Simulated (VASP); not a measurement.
# Phonons on a machine-learned force field for 9 systems

PBEsol, phonons by finite differences on a machine-learned force field, VASP 6.6.1. Cutoff, mesh and other numerical settings are chosen for each system.

| System | Space group | Temperature the field is meant for (K) | Highest frequency (cm⁻¹) | Lowest frequency, negative if imaginary (cm⁻¹) |
|---|---|---|---|---|
| BN | F-43m | 300 | 1240 | 0.0 |
| SiO₂ | P4_12_12 | 900 | 1227 | -86.7 |
| GaP | F-43m | 700 | 397 | 0.0 |
| PbS | Amm2 | 300 | 258 | -47.5 |
| NaCl | Pm-3m | 700 | 218 | -94.9 |
| LiBr | Fm-3m | 300 | 346 | 0.0 |
| CsPbBr₃ | Pm-3m | 300 | 162 | -62.2 |
| GaSb | I-4m2 | 300 | 184 | -47.8 |
| KI | Cmcm | 300 | 140 | 0.0 |

Limits: The field has no long-range dipole term, so there is no LO-TO splitting; noted for BN, SiO₂, GaP, NaCl, LiBr: the phonons are those of the given lattice: the second step repeats it, not the cell that the first step relaxed; noted for SiO₂, PbS, NaCl, CsPbBr₃, GaSb: negative frequencies stand for imaginary ones: by this field the lattice is unstable there, or the field fails; DFT wasn't run to tell which; not each row is the stable structure of its compound or element.

## Input for CsPbBr₃ (Pm-3m)

INCAR.step1:
```
ML_LMLFF = T
ML_MODE = run
LWAVE = F
LCHARG = F
IBRION = 2
ISIF = 3
NSW = 300
EDIFFG = -1E-4
```

INCAR.step2:
```
ML_LMLFF = T
ML_MODE = run
LWAVE = F
LCHARG = F
IBRION = 6
NFREE = 4
POTIM = 0.015
NSW = 1
ISIF = 2
LPHON_DISPERSION = T
PHON_NWRITE = -3
```

KPOINTS:
```
k-points
0
Gamma
  1 1 1
```

QPOINTS:
```
path GXMGRX,MR
10
line-mode
reciprocal
 0.0000000000  0.0000000000  0.0000000000  G
 0.0000000000  0.5000000000  0.0000000000  X

 0.0000000000  0.5000000000  0.0000000000  X
 0.5000000000  0.5000000000  0.0000000000  M

 0.5000000000  0.5000000000  0.0000000000  M
 0.0000000000  0.0000000000  0.0000000000  G

 0.0000000000  0.0000000000  0.0000000000  G
 0.5000000000  0.5000000000  0.5000000000  R

 0.5000000000  0.5000000000  0.5000000000  R
 0.0000000000  0.5000000000  0.0000000000  X

 0.5000000000  0.5000000000  0.0000000000  M
 0.5000000000  0.5000000000  0.5000000000  R
```

POSCAR.step1:
```
CsPbBr3
1.0
    5.8700000000      0.0000000000      0.0000000000
    0.0000000000      5.8700000000      0.0000000000
    0.0000000000      0.0000000000      5.8700000000
Pb Cs Br
1 1 3
Direct
    0.5000000000      0.5000000000      0.5000000000
    0.0000000000      0.0000000000      0.0000000000
    0.5000000000      0.5000000000      0.0000000000
    0.5000000000      0.0000000000      0.5000000000
    0.0000000000      0.5000000000      0.5000000000
```

POSCAR.step2:
```
CsPbBr3
1.0
   29.901050787464      0.000000000000      0.000000000000
    0.000000000000     29.901050787464     -0.000000000000
    0.000000000000     -0.000000000000     29.901050787464
Pb Cs Br
125 125 375
Direct
    0.100000000000      0.100000000000      0.100000000000
    0.100000000000      0.100000000000      0.300000000000
    0.100000000000      0.100000000000      0.500000000000
    0.100000000000      0.100000000000      0.700000000000
    0.100000000000      0.100000000000      0.900000000000
    0.100000000000      0.300000000000      0.100000000000
    0.100000000000      0.300000000000      0.300000000000
    0.100000000000      0.300000000000      0.500000000000
    0.100000000000      0.300000000000      0.700000000000
    0.100000000000      0.300000000000      0.900000000000
    0.100000000000      0.500000000000      0.100000000000
    0.100000000000      0.500000000000      0.300000000000
    0.100000000000      0.500000000000      0.500000000000
    0.100000000000      0.500000000000      0.700000000000
    0.100000000000      0.500000000000      0.900000000000
    0.100000000000      0.700000000000      0.100000000000
    0.100000000000      0.700000000000      0.300000000000
    0.100000000000      0.700000000000      0.500000000000
    0.100000000000      0.700000000000      0.700000000000
    0.100000000000      0.700000000000      0.900000000000
    0.100000000000      0.900000000000      0.100000000000
    0.100000000000      0.900000000000      0.300000000000
    0.100000000000      0.900000000000      0.500000000000
    0.100000000000      0.900000000000      0.700000000000
    0.100000000000      0.900000000000      0.900000000000
    0.300000000000      0.100000000000      0.100000000000
    0.300000000000      0.100000000000      0.300000000000
    0.300000000000      0.100000000000      0.500000000000
    0.300000000000      0.100000000000      0.700000000000
    0.300000000000      0.100000000000      0.900000000000
    0.300000000000      0.300000000000      0.100000000000
    0.300000000000      0.300000000000      0.300000000000
    0.300000000000      0.300000000000      0.500000000000
    0.300000000000      0.300000000000      0.700000000000
    0.300000000000      0.300000000000      0.900000000000
    0.300000000000      0.500000000000      0.100000000000
    0.300000000000      0.500000000000      0.300000000000
    0.300000000000      0.500000000000      0.500000000000
    0.300000000000      0.500000000000      0.700000000000
    0.300000000000      0.500000000000      0.900000000000
    0.300000000000      0.700000000000      0.100000000000
    0.300000000000      0.700000000000      0.300000000000
    0.300000000000      0.700000000000      0.500000000000
    0.300000000000      0.700000000000      0.700000000000
    0.300000000000      0.700000000000      0.900000000000
    0.300000000000      0.900000000000      0.100000000000
    0.300000000000      0.900000000000      0.300000000000
    0.300000000000      0.900000000000      0.500000000000
    0.300000000000      0.900000000000      0.700000000000
    0.300000000000      0.900000000000      0.900000000000
    0.500000000000      0.100000000000      0.100000000000
    0.500000000000      0.100000000000      0.300000000000
    0.500000000000      0.100000000000      0.500000000000
    0.500000000000      0.100000000000      0.700000000000
    0.500000000000      0.100000000000      0.900000000000
    0.500000000000      0.300000000000      0.100000000000
    0.500000000000      0.300000000000      0.300000000000
    0.500000000000      0.300000000000      0.500000000000
    0.500000000000      0.300000000000      0.700000000000
    0.500000000000      0.300000000000      0.900000000000
    0.500000000000      0.500000000000      0.100000000000
[... 517 lines left out ...]
    0.600000000000      0.100000000000      0.700000000000
    0.600000000000      0.100000000000      0.900000000000
    0.600000000000      0.300000000000      0.100000000000
    0.600000000000      0.300000000000      0.300000000000
    0.600000000000      0.300000000000      0.500000000000
    0.600000000000      0.300000000000      0.700000000000
    0.600000000000      0.300000000000      0.900000000000
    0.600000000000      0.500000000000      0.100000000000
    0.600000000000      0.500000000000      0.300000000000
    0.600000000000      0.500000000000      0.500000000000
    0.600000000000      0.500000000000      0.700000000000
    0.600000000000      0.500000000000      0.900000000000
    0.600000000000      0.700000000000      0.100000000000
    0.600000000000      0.700000000000      0.300000000000
    0.600000000000      0.700000000000      0.500000000000
    0.600000000000      0.700000000000      0.700000000000
    0.600000000000      0.700000000000      0.900000000000
    0.600000000000      0.900000000000      0.100000000000
    0.600000000000      0.900000000000      0.300000000000
    0.600000000000      0.900000000000      0.500000000000
    0.600000000000      0.900000000000      0.700000000000
    0.600000000000      0.900000000000      0.900000000000
    0.800000000000      0.100000000000      0.100000000000
    0.800000000000      0.100000000000      0.300000000000
    0.800000000000      0.100000000000      0.500000000000
    0.800000000000      0.100000000000      0.700000000000
    0.800000000000      0.100000000000      0.900000000000
    0.800000000000      0.300000000000      0.100000000000
    0.800000000000      0.300000000000      0.300000000000
    0.800000000000      0.300000000000      0.500000000000
    0.800000000000      0.300000000000      0.700000000000
    0.800000000000      0.300000000000      0.900000000000
    0.800000000000      0.500000000000      0.100000000000
    0.800000000000      0.500000000000      0.300000000000
    0.800000000000      0.500000000000      0.500000000000
    0.800000000000      0.500000000000      0.700000000000
    0.800000000000      0.500000000000      0.900000000000
    0.800000000000      0.700000000000      0.100000000000
    0.800000000000      0.700000000000      0.300000000000
    0.800000000000      0.700000000000      0.500000000000
    0.800000000000      0.700000000000      0.700000000000
    0.800000000000      0.700000000000      0.900000000000
    0.800000000000      0.900000000000      0.100000000000
    0.800000000000      0.900000000000      0.300000000000
    0.800000000000      0.900000000000      0.500000000000
    0.800000000000      0.900000000000      0.700000000000
    0.800000000000      0.900000000000      0.900000000000
```

Commands (each step's output is kept before the next begins):
```
cat potpaw_PBE.64/Pb/POTCAR potpaw_PBE.64/Cs_sv/POTCAR potpaw_PBE.64/Br/POTCAR > POTCAR
cp ../ML_FF.fit ML_FF
cp INCAR.step1 INCAR
cp POSCAR.step1 POSCAR
mpirun -np 1 vasp_gam > vasp.out
cp INCAR.step2 INCAR
cp POSCAR.step2 POSCAR
mpirun -np 4 vasp_gam > vasp.out
```

Timing: 9 timed runs behind this took 5.2 s to 13 min of wall time each (median 75 s), on 4 to 8 MPI ranks of various AMD EPYC and Intel Xeon processors. The hosts were shared with other jobs, which can slow a run.
